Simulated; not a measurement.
SiO2:

```xyz
12
Lattice="5.1868 0.0000 0.0000 0.0000 8.4647 0.0000 -2.5511 0.0000 4.5616" Properties=species:S:1:pos:R:3 pbc="T T T"
Si    2.8854    4.7705    1.4338
Si   -0.2497    0.5382    3.1278
Si    0.3064    3.7142    2.9541
Si    2.3294    7.9466    1.6075
O     2.6048    6.3582    1.5237
O     0.9268    8.1694    2.3892
O     0.4167    4.3360    4.4412
O     0.0309    2.1258    3.0380
O     1.7089    3.9370    2.1724
O     2.2191    0.1036    0.1205
O    -0.8831    4.4579    2.1482
O     3.5188    0.2255    2.4134
```

The cell comes from a database or a generator and needn't be the stable form of this composition.

* Program: an electronic-structure code
* Task: relaxation of cell and atoms
* Functional: PBE
* Dispersion: D3(BJ)
* Potentials or basis: built-in PAW
* Cutoff: 420 eV (not typed: the program's choice for these potentials)
* k mesh: 6 × 3 × 6
* Occupations: fermi-dirac, width 0.05 eV
* Spin: no spin polarisation

At the start: volume 16.69 Å³/atom.

Where does the relaxation end?

It ends after 20 steps and the volume is 14.61 Å³/atom (-12.4 %); space group C222_1 (No. 20, to 0.05 Å).

Step by step:
```csv
step,energy change (eV),largest force (eV/Å),volume (Å³)
1,0.0000,0.0423,200.28
2,-0.0111,0.0889,199.22
3,-0.0458,0.2132,195.39
4,-0.0945,0.2829,189.88
5,-0.1436,0.2680,183.00
6,-0.1631,0.1612,183.29
7,-0.2017,0.0884,182.06
8,-0.2230,0.0607,180.81
9,-0.2384,0.0653,179.45
10,-0.2533,0.0680,177.60
11,-0.2523,0.0555,179.05
12,-0.2543,0.0332,178.84
13,-0.2557,0.0193,178.53
14,-0.2557,0.0057,178.56
15,-0.2212,0.0056,178.56
16,-0.2290,0.0470,176.90
17,-0.2334,0.0029,175.90
18,-0.2250,0.0028,175.90
19,-0.2271,0.0043,175.35
20,-0.2255,0.0043,175.35
```

Final structure:
```
CELL_PARAMETERS angstrom
4.87754 0.00000 -0.02157
0.00000 8.15816 0.00000
-2.41792 0.00000 4.41730
ATOMIC_POSITIONS crystal
Si 0.76678 0.56421 0.32578
Si 0.23322 0.06421 0.67422
Si 0.44068 0.43828 0.67357
Si 0.55932 0.93828 0.32643
O 0.65023 0.75125 0.30060
O 0.43331 0.94528 0.57161
O 0.71874 0.50140 0.99954
O 0.34977 0.25125 0.69940
O 0.56669 0.44528 0.42839
O 0.28126 0.00140 0.00046
O 0.13785 0.55708 0.57077
O 0.86215 0.05708 0.42923
```

Caveat: the plane-wave basis is chosen anew once the cell has moved, so the energies of steps on either side of that aren't comparable; the pressure holds a Pulay correction of +0.5 GPa for the finite cutoff.

Time and hardware: the PBE+D3(BJ) cell relaxation behind this (12 atoms in its input) needed 4.3 min (wall time) on 4 threads of Arm Neoverse V1, with a peak memory of 0.65 GiB. The command was `dft run input.yaml --threads 4 --pin off --max-ram 11264MiB --backend cpu --events-out ev --progress --plain --runs-dir out`. The host was shared, so the time is rough. The program was a development build.
